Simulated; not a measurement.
# In2Pt (Damiaoite) (Fm-3m): notebook

One crystal, In2Pt (Damiaoite), is run at these levels: PBE; tasks: single point.

Everything below comes from runs of the program. Logs are shortened: lines on timing, memory, paths and dates and some standing lists are left out, and cuts for length are marked.

## Step 1: The structure

The structure is cubic, space group Fm-3m (No. 225). Conventional cell: a = 6.364 Å, b = 6.364 Å, c = 6.364 Å, α = 90.00°, β = 90.00°, γ = 90.00°. Around Pt (site symmetry m-3m) lie 8 In at 2.76 Å. Around In (site symmetry -43m) lie 4 Pt at 2.76 Å.

## Step 2: Single point, PBE

The input, input.yaml:

```yaml
crystal:
  lattice:
    - [0.0, 3.182, 3.182]
    - [3.182, 0.0, 3.182]
    - [3.182, 3.182, 0.0]
  atoms:
    - { symbol: Pt, position: [0.0, 0.0, 0.0] }
    - { symbol: In, position: [0.75, 0.75, 0.75] }
    - { symbol: In, position: [0.25, 0.25, 0.25] }
hamiltonian:
  xc: pbe
  pseudopotentials: { kind: paw }
kpoints:
  mp_grid: { grid: [7, 7, 7] }
scf:
  occupations: { method: gaussian, width: 0.02 }
output:
  forces: true
  stress: true
  eigenvalues: true
  write_density: true
  write_potential: true
  elf: true
  volumetric_format: npy
```

Potentials or basis: built-in PAW.

Launch:

```
dft run input.yaml --threads 2 --pin off --max-ram 5632MiB --backend cpu --events-out ev --progress --plain --runs-dir out
```

Standard output:

```text
Warning: RAYON_NUM_THREADS=2 ignored (pool sized by the plan → 2); use --threads N
Engine: dft, aarch64-unknown-linux-gnu
Pseudopotentials: kind: paw
Pseudopotential: Pt, paw, valence charge 18, recommended cutoff 420 eV (normal), Pt.paw
Pseudopotential: In, paw, valence charge 13, recommended cutoff 420 eV (normal), In.paw
Functional definition: PBE
  parameter kappa = 0.804
  parameter beta = 0.06672455060314922
  exchange = pbe_x(kappa = kappa, mu = beta*pi^2/3)
  correlation = pbe_c(beta = beta)
Crystal: 3 atoms, lattice volume = 64.436 Å³
Basis set: ecut = 420 eV, 1243 PW (Γ), exchange–correlation on 64×64×64 points (8 copies of the dense FFT grid, shifted against one another)
Bands: 27, of which v1, the nominal top of the filled ones, is band 22 counted from 1 (21 counted from 0)
Symmetry: 48 space group operations
Space group: Fm-3m (ITA 225), of the structure as read, at distance tolerance 4.0e-5 Å
k-points: 20 of 343
Non-local potential: Pt, projectors of the file, l = 0: 3, l = 1: 2, l = 2: 2, l = 3: 1
Non-local potential: In, projectors of the file, l = 0: 2, l = 1: 2, l = 2: 2, l = 3: 2
PAW form: soft (Blöchl's): semilocal exchange-correlation on the pseudo side does not see the compensation charge
PAW one-centre angular grid: Pt, 590 points (default); XC on 64 Gauss nodes
PAW one-centre angular grid: In, 590 points (default); XC on 64 Gauss nodes
Initial density: superposition of atomic densities (neutral atoms: chi_scale 0, normalization atom), corrected by the library's trained network
Initial wavefunctions: pseudopotential atomic-orbital guess
Functional: x = pbe(κ = 0.804, μ = 0.2195149727645171), c = pbe(β = 0.06672455060314922)
SCF iter   1: F=—  HF=-23720.051316 eV  |F-HF|=—  |Δ(HF+E_count)|=         —  Δρ=1.12e-3  dr2=5.35e-4  ethr=1.77e-3  ⟨swp⟩=6.3  Hψ=2278  notcnv=0
preconditioner: auto → LDOS  [insulator: Δε(μ)=0.161 eV  Ē_g=14.123 eV  σ=0.020 eV  W_gap=0.79  n_scr=14 (ndim 8)  ℏωp=27.8 eV  f_vac=0.035  D(μ)=5.68/eV (n_scr^D=64)  ε∞_Penn≈4.9  β→1.0]
SCF iter   2: F=—  HF=-23720.051905 eV  |F-HF|=—  |Δ(HF+E_count)|=   5.90e-4  Δρ=3.38e-4  dr2=7.63e-5  ethr=1.22e-6  ⟨swp⟩=2.9  Hψ=1346  notcnv=0  defer=21
SCF iter   3: F=—  HF=-23720.051933 eV  |F-HF|=—  |Δ(HF+E_count)|=   2.81e-5  Δρ=2.07e-4  dr2=3.72e-5  ethr=1.73e-7  ⟨swp⟩=2.1  Hψ=815  notcnv=0  defer=21
SCF iter   4: F=—  HF=-23720.051931 eV  |F-HF|=—  |Δ(HF+E_count)|=   2.44e-6  Δρ=6.28e-5  dr2=3.81e-6  ethr=8.45e-8  ⟨swp⟩=2.1  Hψ=654  notcnv=0  defer=21
SCF iter   5: F=—  HF=-23720.051933 eV  |F-HF|=—  |Δ(HF+E_count)|=   1.58e-6  Δρ=2.24e-5  dr2=4.96e-7  ethr=8.67e-9  ⟨swp⟩=2.0  Hψ=661  notcnv=0  defer=21
SCF iter   6: F=—  HF=-23720.051933 eV  |F-HF|=—  |Δ(HF+E_count)|=   6.29e-8  Δρ=1.29e-5  dr2=1.24e-7  ethr=2.27e-10  ⟨swp⟩=10.8  Hψ=3899  notcnv=0
SCF iter   7: F=-23720.051933 eV  HF=-23720.051933 eV  |F-HF|=9.86e-9  |Δ(HF+E_count)|=   1.30e-8  Δρ=5.16e-6  dr2=2.85e-8  ethr=2.27e-10  ⟨swp⟩=8.2  Hψ=3280  notcnv=0
SCF 1 converged in 7 iterations: F = -23720.051933 eV  dr2 = 2.85e-8
SCF converged after 7 iterations
Free energy (F): -23720.051933 eV
Harris-Foulkes:  -23720.051933 eV  (|F-HF|=9.86e-9)
Internal energy: -23720.050797 eV  (E = F + TS)
E sigma→0 (E₀):  -23720.051365 eV
Entropy (-TS):   -0.001135 eV (-0.378 meV/atom)
Fermi energy:    13.670327 eV
--- Per-component energies (eV) ---
  E_band       = -261.199754
  E_kinetic    = 1128.571917
  E_local      = -4324.686543  (includes V_loc(G=0)·N_el)
  E_nonlocal   = 933.809356
  E_hartree    = 1701.722029
  E_xc         = -694.444546
  E_vxc        = -504.337234  (∫ρ·V_xc dr)
  E_paw        = -17765.316921  (= ΣΔE_a)
  E_vpaw       = -898.005877  (= ΣTr[D̂ρ^β])
  E_aug_tail   = 0.000239  (compensation charges beyond the density's cutoff)
  E_ewald      = -4699.706327
  E_smearing   = -0.001135  (= −TS)
  E_closure    = -0.000000  (closes the sum)
  Σ components = -23720.051933   (vs F -23720.051933, Δ=0.00e0)
--- Forces (eV/Å), atoms counted from 1 ---
  atom   1  Pt    -0.00000000     0.00000000    -0.00000000
  atom   2  In     0.00000000    -0.00000000    -0.00000000
  atom   3  In     0.00000000    -0.00000000     0.00000000
  max |Σ_I F_I| component: 7.86e-17 eV/Å
--- Stress (GPa, compression-positive) ---
        5.615987       0.000000       0.000000
        0.000000       5.615987       0.000000
        0.000000      -0.000000       5.615987
  P = ⅓ Tr σ = 5.6160 GPa (56.160 kbar)
--- Band table (eV; the first three rows and the last of 20) ---
  k-point 0: bands = ["-84.6954", "-38.9481", "-38.9481", "-38.9481", "-1.1310", "-1.1310", "-0.9420", "-0.9420", "-0.9420", "-0.6174", "-0.6174", "-0.6174", "-0.3832", "-0.3832", "3.6906", "9.3909", "9.3909", "9.3909", "10.7579", "10.7579", "14.7084", "18.0956", "18.0956", "18.0956", "18.4047", "18.4047", "18.4047"]
  k-point 1: bands = ["-84.6954", "-38.9482", "-38.9481", "-38.9481", "-1.0954", "-1.0954", "-0.9426", "-0.9254", "-0.9254", "-0.6321", "-0.6321", "-0.6241", "-0.4233", "-0.4233", "3.9508", "9.0849", "9.4907", "9.4907", "10.7111", "10.7111", "14.4669", "15.9896", "17.0169", "17.0169", "18.8318", "18.9764", "18.9764"]
  k-point 2: bands = ["-84.6954", "-38.9485", "-38.9481", "-38.9481", "-0.9956", "-0.9956", "-0.9233", "-0.8791", "-0.8791", "-0.6744", "-0.6744", "-0.6625", "-0.5323", "-0.5323", "4.7000", "8.4150", "9.6935", "9.6935", "10.6653", "10.6653", "12.3553", "15.9270", "15.9270", "16.2342", "18.0094", "18.7315", "18.7315"]
  k-point 19: bands = ["-84.6954", "-38.9486", "-38.9485", "-38.9482", "-0.9583", "-0.9518", "-0.9377", "-0.8557", "-0.7677", "-0.7569", "-0.7181", "-0.6520", "-0.6162", "-0.5660", "7.5014", "7.7965", "8.9806", "9.6125", "10.4757", "10.6593", "11.1309", "11.3984", "12.8675", "17.3414", "19.2295", "19.8485", "20.9568"]
```

Wall time 1.5 s (2 threads of Arm Neoverse V2, shared host); peak memory 0.34 GiB.

Results:

```yaml
Free_energy: -23720.0519 eV
Pressure: 5.6 GPa
Band_gap_on_the_k_mesh: none (metal or under the smearing width)
```

## Step 3: Single point, PBE

input.yaml, as its differences from that of step 2:

```diff
@@ -15,3 +15,3 @@
 scf:
-  occupations: { method: gaussian, width: 0.02 }
+  occupations: { method: gaussian, width: 0.021 }
 output:
```

Potentials or basis: built-in PAW.

Launch:

```
dft run input.yaml --threads 2 --pin off --max-ram 5632MiB --backend cpu --events-out ev --progress --plain --runs-dir out
```

Wall time 1.3 s (2 threads of Arm Neoverse V2, shared host); peak memory 0.34 GiB.

The run converged. Its results:

| Property | Result |
| --- | --- |
| Free energy | -23720.0520 eV |
| Pressure | 5.6 GPa |
| Band gap on the k mesh | none (metal or under the smearing width) |

Levels at points of the mesh, in eV from the Fermi level:
```tsv
k point	band 20	band 21	band 22	band 23	band 24	band 25
(0.00, 0.00, 0.00)	-2.91	1.04	4.43	4.43	4.43	4.73
```

## Step 4: Single point, PBE

input.yaml, as its differences from that of step 3:

```diff
@@ -15,3 +15,3 @@
 scf:
-  occupations: { method: gaussian, width: 0.021 }
+  occupations: { method: gaussian, width: 0.022 }
 output:
@@ -20,5 +20 @@
   eigenvalues: true
-  write_density: true
-  write_potential: true
-  elf: true
-  volumetric_format: npy
```

Potentials or basis: built-in PAW.

Launch:

```
dft run input.yaml --threads 2 --pin off --max-ram 5632MiB --backend cpu --events-out ev --progress --plain --runs-dir out
```

Standard output:

```text
Warning: RAYON_NUM_THREADS=2 ignored (pool sized by the plan → 2); use --threads N
Engine: dft, aarch64-unknown-linux-gnu
Pseudopotentials: kind: paw
Pseudopotential: Pt, paw, valence charge 18, recommended cutoff 420 eV (normal), Pt.paw
Pseudopotential: In, paw, valence charge 13, recommended cutoff 420 eV (normal), In.paw
Functional definition: PBE
  parameter kappa = 0.804
  parameter beta = 0.06672455060314922
  exchange = pbe_x(kappa = kappa, mu = beta*pi^2/3)
  correlation = pbe_c(beta = beta)
Crystal: 3 atoms, lattice volume = 64.436 Å³
Basis set: ecut = 420 eV, 1243 PW (Γ), exchange–correlation on 64×64×64 points (8 copies of the dense FFT grid, shifted against one another)
Bands: 27, of which v1, the nominal top of the filled ones, is band 22 counted from 1 (21 counted from 0)
Symmetry: 48 space group operations
Space group: Fm-3m (ITA 225), of the structure as read, at distance tolerance 4.0e-5 Å
k-points: 20 of 343
Non-local potential: Pt, projectors of the file, l = 0: 3, l = 1: 2, l = 2: 2, l = 3: 1
Non-local potential: In, projectors of the file, l = 0: 2, l = 1: 2, l = 2: 2, l = 3: 2
PAW form: soft (Blöchl's): semilocal exchange-correlation on the pseudo side does not see the compensation charge
PAW one-centre angular grid: Pt, 590 points (default); XC on 64 Gauss nodes
PAW one-centre angular grid: In, 590 points (default); XC on 64 Gauss nodes
Initial density: superposition of atomic densities (neutral atoms: chi_scale 0, normalization atom), corrected by the library's trained network
Initial wavefunctions: pseudopotential atomic-orbital guess
Functional: x = pbe(κ = 0.804, μ = 0.2195149727645171), c = pbe(β = 0.06672455060314922)
SCF iter   1: F=—  HF=-23720.051430 eV  |F-HF|=—  |Δ(HF+E_count)|=         —  Δρ=1.12e-3  dr2=5.35e-4  ethr=1.77e-3  ⟨swp⟩=6.3  Hψ=2276  notcnv=0
preconditioner: auto → LDOS  [insulator: Δε(μ)=0.161 eV  Ē_g=14.123 eV  σ=0.022 eV  W_gap=0.79  n_scr=14 (ndim 8)  ℏωp=27.8 eV  f_vac=0.035  D(μ)=5.16/eV (n_scr^D=58)  ε∞_Penn≈4.9  β→1.0]
SCF iter   2: F=—  HF=-23720.052022 eV  |F-HF|=—  |Δ(HF+E_count)|=   5.92e-4  Δρ=3.28e-4  dr2=6.82e-5  ethr=1.22e-6  ⟨swp⟩=2.9  Hψ=1344  notcnv=0  defer=16
SCF iter   3: F=—  HF=-23720.052047 eV  |F-HF|=—  |Δ(HF+E_count)|=   2.50e-5  Δρ=1.96e-4  dr2=3.24e-5  ethr=1.55e-7  ⟨swp⟩=2.0  Hψ=945  notcnv=0  defer=16
SCF iter   4: F=—  HF=-23720.052045 eV  |F-HF|=—  |Δ(HF+E_count)|=   2.68e-6  Δρ=5.53e-5  dr2=2.83e-6  ethr=7.37e-8  ⟨swp⟩=2.0  Hψ=632  notcnv=0  defer=16
SCF iter   5: F=—  HF=-23720.052046 eV  |F-HF|=—  |Δ(HF+E_count)|=   1.45e-6  Δρ=1.66e-5  dr2=2.60e-7  ethr=6.42e-9  ⟨swp⟩=2.0  Hψ=662  notcnv=0  defer=16
SCF iter   6: F=-23720.052046 eV  HF=-23720.052046 eV  |F-HF|=3.20e-8  |Δ(HF+E_count)|=   7.20e-8  Δρ=9.10e-6  dr2=5.97e-8  ethr=2.27e-10  ⟨swp⟩=6.6  Hψ=2311  notcnv=0
SCF 1 converged in 6 iterations: F = -23720.052046 eV  dr2 = 5.97e-8
SCF converged after 6 iterations
Free energy (F): -23720.052046 eV
Harris-Foulkes:  -23720.052046 eV  (|F-HF|=3.20e-8)
Internal energy: -23720.050797 eV  (E = F + TS)
E sigma→0 (E₀):  -23720.051422 eV
Entropy (-TS):   -0.001249 eV (-0.416 meV/atom)
Fermi energy:    13.669201 eV
--- Per-component energies (eV) ---
  E_band       = -261.193925
  E_kinetic    = 1128.572409
  E_local      = -4324.676777  (includes V_loc(G=0)·N_el)
  E_nonlocal   = 933.804250
  E_hartree    = 1701.714782
  E_xc         = -694.444989
  E_vxc        = -504.337833  (∫ρ·V_xc dr)
  E_paw        = -17765.314384  (= ΣΔE_a)
  E_vpaw       = -898.003525  (= ΣTr[D̂ρ^β])
  E_aug_tail   = 0.000239  (compensation charges beyond the density's cutoff)
  E_ewald      = -4699.706327
  E_smearing   = -0.001249  (= −TS)
  E_closure    = -0.000000  (closes the sum)
  Σ components = -23720.052046   (vs F -23720.052046, Δ=0.00e0)
--- Forces (eV/Å), atoms counted from 1 ---
  atom   1  Pt    -0.00000000     0.00000000    -0.00000000
  atom   2  In    -0.00000000    -0.00000000     0.00000000
  atom   3  In     0.00000000     0.00000000    -0.00000000
  max |Σ_I F_I| component: 3.70e-17 eV/Å
--- Stress (GPa, compression-positive) ---
        5.615969       0.000000      -0.000000
       -0.000000       5.615969      -0.000000
        0.000000       0.000000       5.615969
  P = ⅓ Tr σ = 5.6160 GPa (56.160 kbar)
--- Band table (eV; the first three rows and the last of 20) ---
  k-point 0: bands = ["-84.6953", "-38.9480", "-38.9480", "-38.9480", "-1.1308", "-1.1308", "-0.9418", "-0.9418", "-0.9418", "-0.6172", "-0.6172", "-0.6172", "-0.3829", "-0.3829", "3.6906", "9.3909", "9.3909", "9.3909", "10.7579", "10.7579", "14.7085", "18.0956", "18.0956", "18.0956", "18.4047", "18.4047", "18.4047"]
  k-point 1: bands = ["-84.6953", "-38.9482", "-38.9480", "-38.9480", "-1.0951", "-1.0951", "-0.9423", "-0.9252", "-0.9252", "-0.6319", "-0.6319", "-0.6239", "-0.4231", "-0.4231", "3.9508", "9.0850", "9.4907", "9.4907", "10.7111", "10.7111", "14.4670", "15.9897", "17.0169", "17.0169", "18.8318", "18.9764", "18.9764"]
  k-point 2: bands = ["-84.6953", "-38.9484", "-38.9480", "-38.9480", "-0.9954", "-0.9954", "-0.9231", "-0.8788", "-0.8788", "-0.6741", "-0.6741", "-0.6623", "-0.5320", "-0.5320", "4.7000", "8.4150", "9.6935", "9.6935", "10.6653", "10.6653", "12.3554", "15.9270", "15.9270", "16.2343", "18.0094", "18.7316", "18.7316"]
  k-point 19: bands = ["-84.6953", "-38.9485", "-38.9484", "-38.9481", "-0.9581", "-0.9516", "-0.9375", "-0.8555", "-0.7675", "-0.7567", "-0.7178", "-0.6518", "-0.6160", "-0.5657", "7.5014", "7.7966", "8.9807", "9.6125", "10.4758", "10.6593", "11.1309", "11.3985", "12.8675", "17.3414", "19.2295", "19.8485", "20.9568"]
```

Wall time 0.98 s (2 threads of Arm Neoverse V2, shared host); peak memory 0.34 GiB.

Results:

```yaml
Free_energy: -23720.0520 eV
Pressure: 5.6 GPa
Band_gap_on_the_k_mesh: none (metal or under the smearing width)
```

Levels at points of the mesh, in eV from the Fermi level:
| k point | band 18 | band 19 | band 20 | band 21 | band 22 | band 23 | band 24 | band 25 | band 26 | band 27 |
| --- | --- | --- | --- | --- | --- | --- | --- | --- | --- | --- |
| (0.00, 0.00, 0.00) | -4.28 | -2.91 | -2.91 | 1.04 | 4.43 | 4.43 | 4.43 | 4.74 | 4.74 | 4.74 |

Spin-orbit coupling is left out, which matters for the levels of Pt.

## Step 5: Overview

```csv
smearing,gap on the mesh (eV),pressure (GPa)
gaussian 0.02 eV,none,5.6
gaussian 0.021 eV,none,5.6
gaussian 0.022 eV,none,5.6
```

Alike in all rows: task single point; level PBE; potentials or basis built-in PAW; no spin polarisation; cell as given; k mesh 7 × 7 × 7; cutoff (eV) 420.

Every run on the cell as given and a fine mesh finds a metal.

Absolute energies hang on the potentials; compare differences alone.
